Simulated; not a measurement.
## HgSe: levels with and without spin–orbit coupling

```xyz
2
Lattice="0.0000 2.9046 2.9046 2.9046 0.0000 2.9046 2.9046 2.9046 0.0000" Properties=species:S:1:pos:R:3 pbc="T T T"
Hg    0.0000    0.0000    0.0000
Se    2.9046    2.9046    2.9046
```

Atoms are numbered in the order listed.

The cell is the one relaxed in the Materials Project (mp-957), not relaxed further here; entries there can be hypothetical.

All numbers are computed: DFT, PBEsol, all-electron LAPW, scalar-relativistic; DFT, PBEsol, all-electron LAPW, Dirac equation with spin-orbit coupling.

Settings: a Γ-centred 10×10×10 k mesh, Fermi–Dirac smearing of 0.03 eV, basis error target 0.25 meV/atom, no spin polarisation.

Levels between -4 and 3 eV, each run counted from its own valence-band top where it has a gap, else its Fermi level. Scalar levels are listed once for both spins; with the coupling every spinor state is counted. Levels near the edges of the range can cross them.

At Γ (0.000, 0.000, 0.000) the scalar-relativistic levels are -1.45, -0.96 (×3). What are they with spin–orbit coupling?

-1.44 (×2), -1.36 (×2), -0.79 (×4).

At L (0.500, 0.500, 0.500) the scalar-relativistic levels are 0.19 (×2), 2.76. What are they with spin–orbit coupling?

0.15 (×2), 0.28 (×2), 2.60 (×2).

Of two timed runs behind this (inputs of 2 atoms), the shorter took 55 s of wall time and the longer 4.5 min, on one thread (processor not recorded). Launch command of the longer: `dft run input.yaml --threads 1 --pin off --max-ram 2048MiB --backend cpu --events-out ev --progress --plain --runs-dir out`. The program was a development build.
